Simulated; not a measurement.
Input for the program (plane-wave DFT, PAW):

```yaml
crystal:
  lattice:
    - [1.6695104718, -2.1225670907, 0.0]
    - [1.6695104718, 2.1225670907, 0.0]
    - [0.0, 0.0, 4.6671042042]
  atoms:
    - { symbol: Nb, position: [0.0, 0.0, 0.0] }
    - { symbol: W, position: [0.5, 0.5, 0.5] }
basis:
  ecutwfc: 420
kpoints:
  mp_grid: { grid: [16, 16, 10] }
hamiltonian:
  xc: pbesol
scf:
  occupations: { method: gaussian, width: 0.1 }
output:
  forces: true
  stress: true
  eigenvalues: true
```

It can be run as
```bash
dft run input.yaml --threads 1 --pin off --backend cpu --events-out ev --progress --plain --runs-dir out  # memory cap (--max-ram) not shown
```

Computed with DFT PBEsol, scalar-relativistic, plane waves, PAW.

Abridged output:

```
Pseudopotentials: kind: paw
Pseudopotential: Nb, paw, valence charge 13, recommended cutoff 420 eV (normal)
Pseudopotential: W, paw, valence charge 14, recommended cutoff 420 eV (normal)
Functional definition: PBEsol
Crystal: 2 atoms, lattice volume = 33.077 Å³
Basis set: ecut = 420 eV, 649 PW (Γ), exchange–correlation on 40×40×64 points (8 copies of the dense FFT grid, shifted against one another)
Bands: 18, of which v1, the nominal top of the filled ones, is band 14 counted from 1 (13 counted from 0)
Symmetry: 8 space group operations
Space group: Cmmm (ITA 65), of the structure as read, at distance tolerance 3.2e-5 Å
k-points: 438 of 2560
Initial density: superposition of atomic densities (neutral atoms: chi_scale 0, normalization atom), corrected by the library's trained network
Initial wavefunctions: pseudopotential atomic-orbital guess
Functional: x = pbesol(κ = 0.804, μ = 0.12345679), c = pbesol(β = 0.046)
SCF iter   1: F=—  HF=-14752.013786 eV  |F-HF|=—  |Δ(HF+E_count)|=         —  Δρ=4.07e-3  dr2=2.25e-3  ethr=1.77e-3  ⟨swp⟩=5.0  Hψ=34506  notcnv=0
SCF iter   2: F=—  HF=-14752.014167 eV  |F-HF|=—  |Δ(HF+E_count)|=   3.81e-4  Δρ=2.28e-3  dr2=7.19e-4  ethr=8.32e-6  ⟨swp⟩=1.6  Hψ=12832  notcnv=0
SCF iter   3: F=—  HF=-14752.014074 eV  |F-HF|=—  |Δ(HF+E_count)|=   9.33e-5  Δρ=1.86e-4  dr2=1.20e-5  ethr=2.66e-6  ⟨swp⟩=2.7  Hψ=11954  notcnv=0
SCF iter   4: F=—  HF=-14752.014068 eV  |F-HF|=—  |Δ(HF+E_count)|=   5.42e-6  Δρ=3.98e-5  dr2=3.77e-7  ethr=4.45e-8  ⟨swp⟩=2.0  Hψ=12705  notcnv=0
SCF iter   5: F=-14752.014068 eV  HF=-14752.014068 eV  |F-HF|=2.20e-8  |Δ(HF+E_count)|=   8.75e-8  Δρ=1.15e-5  dr2=3.83e-8  ethr=1.40e-9  ⟨swp⟩=2.1  Hψ=12158  notcnv=0
SCF iter   6: F=-14752.014068 eV  HF=-14752.014068 eV  |F-HF|=5.57e-10  |Δ(HF+E_count)|=   7.28e-9  Δρ=2.39e-6  dr2=1.05e-9  ethr=1.42e-10  ⟨swp⟩=2.7  Hψ=27188  notcnv=0
SCF 1 converged in 6 iterations: F = -14752.014068 eV  dr2 = 1.05e-9
SCF converged after 6 iterations
Free energy (F): -14752.014068 eV
Harris-Foulkes:  -14752.014068 eV  (|F-HF|=5.57e-10)
Internal energy: -14752.007575 eV  (E = F + TS)
E sigma→0 (E₀):  -14752.010822 eV
Entropy (-TS):   -0.006493 eV (-3.247 meV/atom)
Fermi energy:    20.211428 eV
--- Per-component energies (eV) ---
  E_band       = -143.443609
  E_kinetic    = 846.793793
  E_local      = -1284.378090  (includes V_loc(G=0)·N_el)
  E_nonlocal   = 125.220650
  E_hartree    = 428.505158
  E_xc         = -440.248024
  E_vxc        = -451.906913  (∫ρ·V_xc dr)
  E_paw        = -11453.975509  (= ΣΔE_a)
  E_vpaw       = -236.182338  (= ΣTr[D̂ρ^β])
  E_aug_tail   = -0.000059  (compensation charges beyond the density's cutoff)
  E_ewald      = -2974.335994
  E_core_change = 0.410501  (= ΣΔE_core)
  E_smearing   = -0.006493  (= −TS)
--- Forces (eV/Å), atoms counted from 1 ---
  atom   1  Nb     0.00000000     0.00000000     0.00000000
  atom   2  W      0.00000000     0.00000000     0.00000000
--- Stress (GPa, compression-positive) ---
       -8.252621       0.000000       0.000000
        0.000000      10.534910       0.000000
        0.000000       0.000000      -2.540280
  P = ⅓ Tr σ = -0.0860 GPa (-0.860 kbar)
--- Band table (eV; the first three rows and the last of 438) ---
  k-point 0: bands = ["-53.2563", "-34.0043", "-17.5793", "-17.1007", "-16.8719", "-10.1127", "-9.4157", "-9.1417", "12.3888", "15.5386", "16.9964", "19.1255", "20.2379", "20.5568", "21.6390", "22.7402", "23.8325", "24.7184"]
  k-point 1: bands = ["-53.2563", "-34.0045", "-17.5759", "-17.1006", "-16.8719", "-10.1209", "-9.4164", "-9.1417", "12.4876", "15.5724", "17.0306", "19.0696", "20.1630", "20.6523", "21.3515", "22.7714", "23.8049", "24.7080"]
  k-point 2: bands = ["-53.2563", "-34.0050", "-17.5667", "-17.1001", "-16.8719", "-10.1423", "-9.4183", "-9.1418", "12.7681", "15.6589", "17.1293", "18.9150", "19.9449", "20.6664", "20.9356", "22.8633", "23.7414", "24.6585"]
  k-point 437: bands = ["-53.1145", "-33.6063", "-18.0177", "-17.7221", "-17.3164", "-10.8360", "-10.3338", "-9.8031", "15.9323", "16.5312", "17.7088", "18.0531", "19.6816", "20.2578", "21.0145", "22.0844", "27.0609", "27.6614"]
```

Self-consistency was reached.

Spin–orbit coupling is left out, which can shift energies with elements as heavy as these.

Timing: the PBEsol single point behind this (2 atoms in its input) needed 19 s on one thread (processor not recorded). The program was a development build.
